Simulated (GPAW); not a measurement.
# InGaP2 (R3m) in GPAW: dielectric tensor with LDA

Aim: the dielectric tensor of InGaP2 with LDA.

Everything below comes from runs of GPAW 26.7.0. Logs are shortened: lines on timing, memory, paths and dates and some standing lists are left out, and cuts for length are marked. The log counts tension as positive stress, the text compression.

## (1) The crystal as given

Symmetry: R3m, No. 160, trigonal system. The conventional cell has a = 4.055 Å, b = 4.055 Å, c = 19.903 Å, α = 90.00°, β = 90.00°, γ = 120.00°. In (site symmetry 3m) has 4 P at 2.52 to 2.58 Å as nearest neighbours. Ga (site symmetry 3m) has 4 P at 2.38 to 2.45 Å as nearest neighbours. Around P (site symmetry 3m) lie 3 Ga at 2.45 Å and 1 In at 2.58 Å. P (site symmetry 3m) is surrounded by 1 Ga at 2.38 Å and 3 In at 2.52 Å.

The cell comes from a database or a generator and needn't be the stable form of this composition.

## (2) Dielectric tensor, LDA

Input file run.py:

```python
import numpy as np
from ase import Atoms
from ase.dft.bandgap import bandgap
from ase.io import write
from gpaw import GPAW, PW
from gpaw.response.df import DielectricFunction

atoms = Atoms(['In', 'Ga', 'P', 'P'],
              cell=[[2.0273717651, 1.1705036343, 6.6343427726],
                    [-2.0273717651, 1.1705036343, 6.6343427726],
                    [0.0, -2.3410072687, 6.6343427726]],
              scaled_positions=[[0.499753, 0.499753, 0.499753],
                                [0.999781, 0.999781, 0.999781],
                                [0.370042, 0.370042, 0.370042],
                                [0.880425, 0.880425, 0.880425]],
              pbc=True)

calc = GPAW(mode=PW(450),
            xc='LDA',
            kpts={'size': (6, 6, 6), 'gamma': True},
            occupations={'name': 'fermi-dirac', 'width': 0.001},
            nbands=25,
            convergence={'density': 1e-06},
            maxiter=150,
            txt='gpaw.txt')
atoms.calc = calc
energy = atoms.get_potential_energy()
calc.write('gs.gpw')
write('result.traj', atoms)
print(f'Energy: {energy:.6f} eV')
print('Fermi level:', round(calc.get_fermi_level(), 4), 'eV')
print(f'Gap: {bandgap(calc)[0]:.4f} eV, direct: {bandgap(calc, direct=True)[0]:.4f} eV')

for size in [(9, 9, 9), (12, 12, 12)]:
    name = 'x'.join(str(n) for n in size)
    dense = calc.fixed_density(kpts={'size': size, 'gamma': True},
                               nbands=59, convergence={'bands': 53, 'eigenstates': 1e-7},
                               update_fermi_level=True, txt=f'dense-{name}.txt')
    dense.write(f'{name}.gpw', mode='all')
    df = DielectricFunction(f'{name}.gpw', frequencies=np.array([0.0]), hilbert=False, eta=0.001,
                            ecut=80, nbands=53, intraband=False, txt=f'df-{name}.txt')
    for xc in ['RPA', 'ALDA_X', 'ALDA']:
        for direction in ['x', 'y', 'z', [0, 1, 1], [1, 0, 1], [1, 1, 0]]:
            e0, e = df.get_macroscopic_dielectric_constant(xc=xc, direction=direction)
            print(f'{name} {xc} {direction}: {e0:.4f} without, {e:.4f} with local fields')
```

Potentials or basis: the program's PAW data sets (release 1.2.1) made for this functional, pw.

The run is started by

```bash
$ OMP_NUM_THREADS=1 python run.py
```

gpaw.txt:

```text
__  _  _
 | _ |_)|_||  |
 |__||  | ||/\| - 26.7.0

Input parameters:
  mode=PW(ecut=450.00000000000006),
  convergence={'density': 1e-06},
  kpts=MonkhorstPack(size=(6, 6, 6), gamma=True),
  maxiter=150,
  nbands=25,
  occupations=Occupations(name='fermi-dirac', width=0.001),
  xc=XC(name='LDA')

Diagonalizing LCAO Hamiltonian
Converting LCAO to pw mode

       Ga

       P

       In

       P

Atoms  # Å, Bohr magnetons
|   | symbol |         x |         y |         z |    initial magnetic moments |
|---|--------|-----------|-----------|-----------|-----------------------------|
| 0 |     In | -0.000000 | -0.000000 |  9.946598 | ( 0.0000,  0.0000,  0.0000) |
| 1 |     Ga | -0.000000 | -0.000000 | 19.898670 | ( 0.0000,  0.0000,  0.0000) |
| 2 |      P | -0.000000 | -0.000000 |  7.364956 | ( 0.0000,  0.0000,  0.0000) |
| 3 |      P |  0.000000 | -0.000000 | 17.523124 | ( 0.0000,  0.0000,  0.0000) |

Unit cell  # Å
| periodic |         x |         y |        z |  lengths |    angles |
|----------|-----------|-----------|----------|----------|-----------|
|      yes |  2.027372 |  1.170504 | 6.634343 | 7.035255 | 33.497234 |
|      yes | -2.027372 |  1.170504 | 6.634343 | 7.035255 | 33.497234 |
|      yes |  0.000000 | -2.341007 | 6.634343 | 7.035255 | 33.497234 |

Number of symmetries: 6
Symmetry operations  # r_c * U_cc + t_c -> r_c
|   | kind |            matrix            |
|---|------|------------------------------|
| 0 |  E   |  1, 0, 0,  0, 1, 0,  0, 0, 1 |
| 1 |  σ   |  1, 0, 0,  0, 0, 1,  0, 1, 0 |
| 2 |  σ   |  0, 1, 0,  1, 0, 0,  0, 0, 1 |
| 3 |  C3  |  0, 1, 0,  0, 0, 1,  1, 0, 0 |
| 4 |  C3  |  0, 0, 1,  1, 0, 0,  0, 1, 0 |
| 5 |  σ   |  0, 0, 1,  0, 1, 0,  1, 0, 0 |

BZ-sampling:
  Number of BZ points: 216
  Number of IBZ points: 32

  Monkhorst-Pack size: [6, 6, 6]
  Monkhorst-Pack shift: [0.08333333333333333, 0.08333333333333333, 0.08333333333333333]

K-points  # in reciprocal-cell coordinates
|     |                                coordinates |     weight |
|-----|--------------------------------------------|------------|
|   0 | (  0.00000000,   0.00000000,   0.00000000) | 0.00462963 |
|   1 | (  0.16666667,   0.00000000,  -0.16666667) | 0.02777778 |
|   2 | (  0.16666667,   0.00000000,   0.00000000) | 0.02777778 |
|   3 | (  0.16666667,   0.16666667,  -0.16666667) | 0.02777778 |
|   4 | (  0.16666667,   0.16666667,   0.00000000) | 0.02777778 |
|   5 | (  0.16666667,   0.16666667,   0.16666667) | 0.00925926 |
|   6 | (  0.33333333,  -0.16666667,  -0.16666667) | 0.02777778 |
|   7 | (  0.33333333,   0.00000000,  -0.33333333) | 0.02777778 |
|   8 | (  0.33333333,   0.00000000,  -0.16666667) | 0.05555556 |
|   9 | (  0.33333333,   0.00000000,   0.00000000) | 0.02777778 |
| ... |                                            |            |
|  31 | (  0.50000000,   0.50000000,   0.50000000) | 0.00462963 |

Plane wave coefficients: 2064
Cutoff: 450.00000000000006 eV

Spin-components: 1 (collinear spins)
Bands:           25
Projectors:      21
Spin-degeneracy: 2
Datatype:        complex128

Parallelization:
  kpt:    1
  domain: 1
  band:   1

Density:
  Valence electrons: 26.0
  Components: 1
  Grid points: [35 35 35]
  Charge: 0.0  # |e|

Potential:
  Grid points: [35 35 35]

species:
  In:
    name:    Indium
    Z:       49.0
    valence: 13
    core:    36
    charge:  0.0  # [|e|]
    compensation charges:
      type: gauss
      rc: 0.36  # [Å]
      lmax: 2
    cutoffs:
      filter: 2.09  # [Å]
      core: 2.48  # [Å]
    projectors
    | kind |    occ | energy [eV] | rcut [Å] |
    |------|--------|-------------|----------|
    |   5s |  2.000 |      -8.474 |    1.185 |
    |   5p |  1.000 |      -2.700 |    1.244 |
    |   4d | 10.000 |     -18.723 |    1.148 |
    |    s |        |      18.738 |    1.185 |
    |    p |        |      24.512 |    1.244 |
    |    d |        |       8.489 |    1.148 |

    Using partial waves for In as LCAO basis

  Ga:
    name:    Gallium
    Z:       31.0
    valence: 3
    core:    28
    charge:  0.0  # [|e|]
    compensation charges:
      type: gauss
      rc: 0.37  # [Å]
      lmax: 2
    cutoffs:
      filter: 2.06  # [Å]
      core: 4.17  # [Å]
    projectors
    | kind |    occ | energy [eV] | rcut [Å] |
    |------|--------|-------------|----------|
    |   4s |  2.000 |      -9.167 |    1.164 |
    |   4p |  1.000 |      -2.734 |    1.164 |
    |    s |        |      18.045 |    1.164 |
    |    p |        |      24.478 |    1.164 |
    |    d |        |       0.000 |    1.164 |

    Using partial waves for Ga as LCAO basis

  P:
    name:    Phosphorus
    Z:       15.0
    valence: 5
    core:    10
    charge:  0.0  # [|e|]
    compensation charges:
      type: gauss
      rc: 0.30  # [Å]
      lmax: 2
    cutoffs:
      filter: 1.69  # [Å]
      core: 1.81  # [Å]
    projectors
    | kind |    occ | energy [eV] | rcut [Å] |
    |------|--------|-------------|----------|
    |   3s |  2.000 |     -14.015 |    0.953 |
    |   3p |  3.000 |      -5.596 |    0.953 |
    |    s |        |      13.197 |    0.953 |
    |    p |        |      21.615 |    0.953 |
    |    d |        |       0.000 |    0.953 |

    Using partial waves for P as LCAO basis

Reference energy: -231187.558139  # eV

eigensolver:
  PPCG
  Converge bands: occupied
  niter=2

density mixing:
  MSR1-Mixer
  Pratt-step length: 0.05
  Maximum mixing coefficient: 0.75
  Old densities: 10
  SVD Regularization: 0.005
  Good broyden scale: 1.0
  Trust region scale: 1.0
  Backstep threshold: 4.0
  History deletion threshold: 6.0
  Fourier metric: weight=20.0, sigma=0.015

occupation numbers:
  Fermi-Dirac:
    width: 0.0010  # eV

poisson solver:
  ecut: 3600.0000000000005  # eV

xc functional:
  name: None

convergence criteria:
- Maximum integral of absolute [dens]ity change: 1e-06 electrons / valence electron
- Maximum [total energy] change in last 3 cyles: 0.0005 eV / valence electron
- Maximum integral of absolute [eigenst]ate change: 4e-08 eV^2 / valence electron
maximum number of iterations: 150

SCF iterations
|iter     | |      energy | eigst |  dens |
|---------|-|-------------|-------|-------|
|iter:   1| |  -20.598056 | -0.32 |       |
|iter:   2| |  -20.485683 | -2.22 | -1.03 |
|iter:   3| |  -20.034310 | -1.83 | -1.07 |
|iter:   4| |  -20.022135 | -3.01 | -1.65 |
|iter:   5| |  -20.019490 | -3.57 | -2.15 |
|iter:   6| |  -20.018521c| -4.40 | -2.46 |
|iter:   7| |  -20.018536c| -5.90 | -3.10 |
|iter:   8| |  -20.018537c| -7.07 | -3.66 |
|iter:   9| |  -20.018537c| -7.44c| -4.43 |
|iter:  10| |  -20.018537c| -8.14c| -4.96 |
|iter:  11| |  -20.018537c| -8.54c| -5.51 |
|iter:  12| |  -20.018537c| -9.10c| -6.11c|

Converged in 12 steps
Energy contributions relative to reference atoms: (reference = -231187.558139)

Energy contributions:
  Kinetic:          32.812658
  Coulomb:         -30.327216
  Zero:              0.186616
  External:          0.000000
  Xc:              -22.690596
  Entropy:          -0.000000
  Spinorbit:         0.000000
  ----------------------------
  Free energy:     -20.018537
  Extrapolated:    -20.018537

dipole moment: (-0.000000, -0.000000, 77.516536)  # |e|*Ang

Fermi level: 4.565
Eigenvalues  # (at kpt = [0.000, 0.000, 0.000])
| band index |      eig [eV] | occ [0-2] |
|------------|---------------|-----------|
|          0 |        -9.715 |     2.000 |
|        ... |               |           |
|          5 |        -7.442 |     2.000 |
|          6 |        -5.676 |     2.000 |
|          7 |        -1.783 |     2.000 |
|          8 |         3.201 |     2.000 |
|          9 |         3.201 |     2.000 |
|         10 |         4.180 |     2.000 |
[... 8 lines left out ...]
|         19 |         9.071 |     0.000 |
|         20 |        11.690 |     0.000 |
|        ... |               |           |
|         24 |        14.122 |     0.000 |

Gap: 0.388 eV
Transition (v -> c):
  (s=0, k=0, n=12, [0.00, 0.00, 0.00]) -> (s=0, k=0, n=13, [0.00, 0.00, 0.00])
No difference between direct/indirect transitions
# Writing to gs.gpw (mode='')
```

Run time: 19 min. Hardware: 1 thread of Intel Xeon 6975P-C (Granite Rapids), shared host; peak memory 2.2 GiB.

Results:

- Free energy: -20.0185 eV
- Band gap on the k mesh: 0.39 eV, direct
- Electronic dielectric tensor (diagonal): 14.01, 14.01, 11.95

Electronic dielectric tensor:
```
14.01  0.00  0.00
 0.00 14.01  0.00
 0.00  0.00 11.95
```

Caveat: the dielectric constant isn't converged in the k mesh; the gap is small at this level, which inflates the dielectric constant; the long-wavelength limit can be off by a per cent or two; spin-orbit coupling is left out, which moves the levels of the heavy elements; the program warned that so skewed a cell can give wrong results.
